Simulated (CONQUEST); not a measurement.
TaS2:

```
CELL_PARAMETERS angstrom
3.35000 0.00000 0.00000
0.00000 5.80237 0.00000
0.00000 0.00000 5.86000
ATOMIC_POSITIONS crystal
Ta 0.49825 0.50206 0.99788
Ta 0.99825 0.00206 0.99788
S 0.49918 0.83301 0.25146
S 0.99918 0.33301 0.25146
S 0.00217 0.66233 0.75418
S 0.50217 0.16233 0.75418
```

The cell isn't the ideal one: atoms moved at random, drawn with an rms of 0.05 Å.

Base run:

```yaml
Program: CONQUEST 1.3
Functional: PBE
Potentials_or_basis: PseudoDojo NC PBE, DZP, multi-site functions of range 8 bohr, grid cutoff 120 Ha
k_mesh: 8 × 5 × 5
Occupations: fermi-dirac, width 0.05 eV
Spin: no spin polarisation
```

Its results: band gap on the k mesh none (metal or under the smearing width); pressure 11.7 GPa; largest force 2.068 eV/Å.

**Question.** The run is repeated on the same cell with these changes: potentials or basis from PseudoDojo NC PBE, DZP, multi-site functions of range 8 bohr, grid cutoff 120 Ha to PseudoDojo NC PBE, DZP, multi-site functions of range 3 bohr, grid cutoff 120 Ha. What comes out?

**Answer.** Band gap on the k mesh none (metal or under the smearing width); pressure -3.2 GPa; largest force 2.921 eV/Å.

Caveats: multi-site functions contract the basis, which raises the energy a little and makes forces and stress less exact; the basis of atomic orbitals isn't converged, which shifts pressures, moduli and gaps; the box holds several primitive cells, so bands are folded and the points are those of the box's own zone (some runs).

Run times: of two timed runs behind this (PBE single point), the shorter needed 61 s of wall time and the longer 97 s, on one thread of Intel Xeon Platinum 8488C (Sapphire Rapids). Launch command: `Conquest`. The hosts were shared with other jobs.
